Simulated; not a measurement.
Density of states of HfS3 (P2_1/m, a = 5.039 Å, b = 3.568 Å, c = 9.079 Å, α = 90.00°, β = 97.09°, γ = 90.00°), in states per eV and primitive cell, averaged over bins of 0.5 eV. Theory: DFT PBEsol, scalar-relativistic, plane waves, PAW.

Settings: cutoff 420 eV, Γ-centred mesh 6×8×4 on the computed 8-atom cell, Gaussian smearing of 0.02 eV; no spin polarisation.

The cell is relaxed at this level. The states (both spins) are summed by tetrahedra on a 9×12×6 mesh at the self-consistent density. Energies are bin centres; the table starts no lower than −8 eV and ends at 6 eV, or lower where the solved bands end.

The gap is 0.89 eV at this level, with the zero inside it.

| E − E_F (eV) | total | S 3p | Hf 5d | S 3s | Hf 6s |
| --- | --- | --- | --- | --- | --- |
| -6.40 | 1.08 | 0.86 | 0.10 | 0.06 | 0.04 |
| -5.90 | 5.10 | 3.86 | 0.44 | 0.23 | 0.48 |
| -5.40 | 3.74 | 2.83 | 0.33 | 0.29 | 0.21 |
| -4.90 | 5.50 | 4.29 | 0.69 | 0.30 | 0.11 |
| -4.40 | 7.15 | 5.46 | 1.05 | 0.36 | 0.11 |
| -3.90 | 6.03 | 4.53 | 1.09 | 0.25 | 0.03 |
| -3.40 | 5.85 | 4.49 | 1.00 | 0.23 | 0.03 |
| -2.90 | 3.84 | 3.13 | 0.54 | 0.07 | 0.02 |
| -2.40 | 6.06 | 4.86 | 0.99 | 0.06 | 0.04 |
| -1.90 | 6.47 | 5.21 | 1.00 | 0.06 | 0.06 |
| -1.40 | 8.21 | 6.51 | 1.42 | 0.11 | 0.05 |
| -0.90 | 4.58 | 3.71 | 0.73 | 0.04 | 0.02 |
| -0.40 | 0.39 | 0.33 | 0.05 | 0.00 | 0.00 |
| 0.10 | 0.00 | 0.00 | 0.00 | 0.00 | 0.00 |
| 0.60 | 0.45 | 0.17 | 0.21 | 0.02 | 0.03 |
| 1.10 | 2.32 | 1.34 | 0.69 | 0.12 | 0.04 |
| 1.60 | 2.70 | 1.23 | 1.19 | 0.09 | 0.03 |
| 2.10 | 2.18 | 0.89 | 1.07 | 0.06 | 0.02 |
| 2.60 | 4.11 | 1.10 | 2.35 | 0.19 | 0.12 |
| 3.10 | 6.05 | 1.53 | 3.55 | 0.31 | 0.12 |
| 3.60 | 8.95 | 2.25 | 5.42 | 0.38 | 0.19 |
| 4.10 | 5.23 | 1.53 | 2.74 | 0.26 | 0.13 |
| 4.60 | 8.17 | 2.50 | 3.72 | 0.29 | 0.42 |
| 5.10 | 5.16 | 1.71 | 1.98 | 0.23 | 0.26 |
| 5.60 | 4.01 | 1.20 | 1.41 | 0.22 | 0.23 |

The columns after the total are the main Löwdin projections on the occupied valence shells of the potentials; 2 others are left out. The rest of the total lies in those, in shells that are empty in the free atom, which aren't projected, and between the atoms.

Spin-orbit coupling is left out, which matters for the bands of heavy elements. The cell holds layers, and where no dispersion correction was added their binding is poorly described.

Whether HfS3 exists in this form wasn't checked.

Cost: 1 run of about 4 core-minutes, on Intel Xeon Platinum 8488C (Sapphire Rapids) (shared hosts).